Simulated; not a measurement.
The calculation used DFT PBE, scalar-relativistic, plane waves, PAW. Settings: cutoff 420 eV, Γ-centred meshes spaced at most about 0.3 Å⁻¹, and about 0.25 Å⁻¹ or finer for metals (2π included), Gaussian smearing. No spin polarisation.

These are static total energies at zero pressure.

Task: Order these relaxed structures of ZrSe3 by energy, lowest first, with the energy over the lowest of them.
A.

```
CELL_PARAMETERS angstrom
4.01975 2.32080 2.43522
-4.01975 2.32080 2.43522
0.00000 -4.64160 2.43522
ATOMIC_POSITIONS crystal
Zr 0.00000 0.00000 0.00000
Se 0.00000 0.50000 0.00000
Se 0.00000 0.00000 0.50000
Se 0.50000 0.00000 0.00000
```

B.

```
CELL_PARAMETERS angstrom
2.93123 -4.40978 0.00000
2.93123 4.40978 0.00000
0.00000 0.00000 5.21468
ATOMIC_POSITIONS crystal
Zr 0.50000 0.50000 0.50000
Se 0.50000 0.00000 0.50000
Se 0.00000 0.50000 0.50000
Se 0.50000 0.50000 0.00000
```

C.

```
CELL_PARAMETERS angstrom
-2.05814 2.05814 4.74819
2.05814 -2.05814 4.74819
2.05814 2.05814 -4.74819
ATOMIC_POSITIONS crystal
Zr 0.00000 0.00000 0.00000
Se 0.50000 0.50000 0.00000
Se 0.25000 0.75000 0.50000
Se 0.75000 0.25000 0.50000
```

Result: B (0 meV/atom), A (29 meV/atom), C (253 meV/atom). Forms: B Cmmm; A R-3m; C I4/mmm. Counting Se atoms around Zr (those within 1.25 times the shortest such distance or 1.15 times the sum of covalent radii): B has Zr 6; A has Zr 6; C has Zr 12. All come from invented guesses. The lowest form computed isn't among them: it has space group P2_1/m (No. 11), 26.5 Å³/atom, is reached from a cell as deposited in COD and lies 0.48 eV/atom below the best shown.

For metals, differences of a few meV/atom aren't resolved. Cells relaxed within their symmetry can be saddle points. Some candidate types were left out of the draw beforehand, so a known form may be missing.
